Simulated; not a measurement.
From input file to script: SrAlSiH, space group P3m1.

```yaml
crystal:
  lattice:
    - [4.229391, 0.0, 0.0]
    - [-2.114695, 3.66276, 0.0]
    - [0.0, 0.0, 4.964784]
  atoms:
    - { symbol: Sr, position: [0.0, 0.0, 0.000185] }
    - { symbol: Al, position: [0.6666666666666666, 0.3333333333333333, 0.460426] }
    - { symbol: Si, position: [0.3333333333333333, 0.6666666666666666, 0.554735] }
    - { symbol: H, position: [0.6666666666666666, 0.3333333333333333, 0.107654] }
basis:
  ecutwfc: 510.0
kpoints:
  mp_grid:
    grid: [5, 5, 4]
    shift: [0.0, 0.0, 0.0]
hamiltonian:
  xc: lda
  pseudopotentials:
    kind: paw
scf:
  convergence:
    dr2_threshold: 1.0e-08
  occupations:
    method: fixed
```

The script, `run_robust.py`:
```python
"""Stop the SCF of SrAlSiH from a callback once the residual is small."""

from dataclasses import dataclass
import logging
import sys

import dft as az

logging.basicConfig(stream=sys.stdout, format="%(levelname)s %(message)s")
logger = logging.getLogger("dft_job")
logger.setLevel(logging.INFO)


@dataclass(frozen=True)
class Settings:
    cutoff: int = 510
    kmesh: tuple[int, ...] = (5, 5, 4)
    occupations: str = "fixed"
    tolerance: float = 1e-08


cfg = Settings()

lattice = az.Lattice.of(
    (4.229391, 0.0, 0.0),
    (-2.114695, 3.66276, 0.0),
    (0.0, 0.0, 4.964784),
)
sites = [
    ("Sr", (0.0, 0.0, 0.000185)),
    ("Al", (2 / 3, 1 / 3, 0.460426)),
    ("Si", (1 / 3, 2 / 3, 0.554735)),
    ("H", (2 / 3, 1 / 3, 0.107654)),
]
system = az.Crystal(lattice=lattice)
for symbol, position in sites:
    system = system.atom(symbol, position)

base = system.calculation()
base = base.functional(az.Functional.LDA).pseudopotentials("paw")
base = base.basis(cfg.cutoff)
base = base.kpoints(mesh=cfg.kmesh, center="gamma")
base = base.occupations(cfg.occupations)
base = base.scf(tolerance=cfg.tolerance)

token = az.CancelToken()


def watch(event):
    if event["event"] == "scf_iter":
        row = event["data"]
        logger.info(f"iteration {row['iter']:2d}  Harris-Foulkes {row['harris_foulkes_ev']:.5f} eV  residual {row['dr2_ev']:.2e} eV")
        if row["dr2_ev"] < 1e-3:
            token.cancel()


try:
    base.session().plan().execute(on_event=watch, cancel=token)
    logger.info("finished before the stop was seen")
except az.CancelledError:
    logger.info("stopped by the token")
```

```console
$ python run_robust.py
INFO iteration  1  Harris-Foulkes -4583.38263 eV  residual 2.42e-02 eV
INFO iteration  2  Harris-Foulkes -4583.37728 eV  residual 7.01e-03 eV
INFO iteration  3  Harris-Foulkes -4583.37545 eV  residual 1.59e-04 eV
INFO stopped by the token
```

Total energies depend on the potentials; only differences at equal settings carry meaning. A total without «per atom» is that of the cell as typed. This cell is a computed structure, which may not be the phase found in nature. Finished in 1.9 s on 1 thread of Intel(R) Xeon(R) Platinum 8375C CPU @ 2.90GHz (Ice Lake), with other jobs on the host, peak memory 0.38 GiB.

(Lines on the test bed's own set-up are left out of the output.)
